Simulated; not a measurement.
Crystal: SrAlSi.

```
CELL_PARAMETERS angstrom
4.24978 0.00000 0.00000
-2.12489 3.68042 0.00000
0.00000 0.00000 4.77950
ATOMIC_POSITIONS crystal
Sr 0.00000 0.00000 0.00000
Si 0.33333 0.66667 0.50000
Al 0.66667 0.33333 0.50000
```

Measurements of this composition are mostly on another form, of space group No. 191.

| Item | Value |
| --- | --- |
| Program | unnamed code |
| Task | single point |
| Functional | PBE |
| Potentials or basis | built-in PAW |
| Cutoff | 420 eV (not typed: the program's choice for these potentials) |
| k mesh | 7 × 7 × 6 |
| Occupations | fermi-dirac, width 0.05 eV |
| Spin | no spin polarisation |

On this cell: pressure 0.3 GPa; largest force under 0.003 eV/Å; band gap on the k mesh none (metal or under the smearing width).

The same run follows on a disturbed copy (atoms moved at random, drawn with an rms of 0.05 Å):

```xyz
3
Lattice="4.2498 0.0000 0.0000 -2.1249 3.6804 0.0000 0.0000 0.0000 4.7795" Properties=species:S:1:pos:R:3 pbc="T T T"
Sr   -0.0027    0.0176   -0.0522
Si   -0.0476    2.4080    2.4341
Al    2.1414    1.2448    2.4265
```

Task: What changes?

Result: The energy (extrapolated to zero smearing) moves by +19.5 meV/atom; pressure 0.6 GPa; largest force 0.967 eV/Å; band gap on the k mesh none (metal or under the smearing width).

Forces in eV/Å, atoms in the order of the input:
```
Sr  -0.019 -0.077  0.357
Si   0.704  0.643 -0.158
Al  -0.685 -0.566 -0.199
```

Stress tensor (GPa, compression positive):
```
 2.03  1.13 -0.02
 1.13 -0.10 -0.07
-0.02 -0.07 -0.12
```

Cost: of two timed runs behind this (PBE single point; inputs of 3 atoms), the shorter needed 1.3 s of wall time and the longer 8.4 s, on 2 threads of Arm Neoverse V2. Launch command: `dft run input.yaml --threads 2 --pin off --max-ram 5120MiB --backend cpu --events-out ev --progress --plain --runs-dir out`. The hosts were shared with other jobs. The program was a development build.
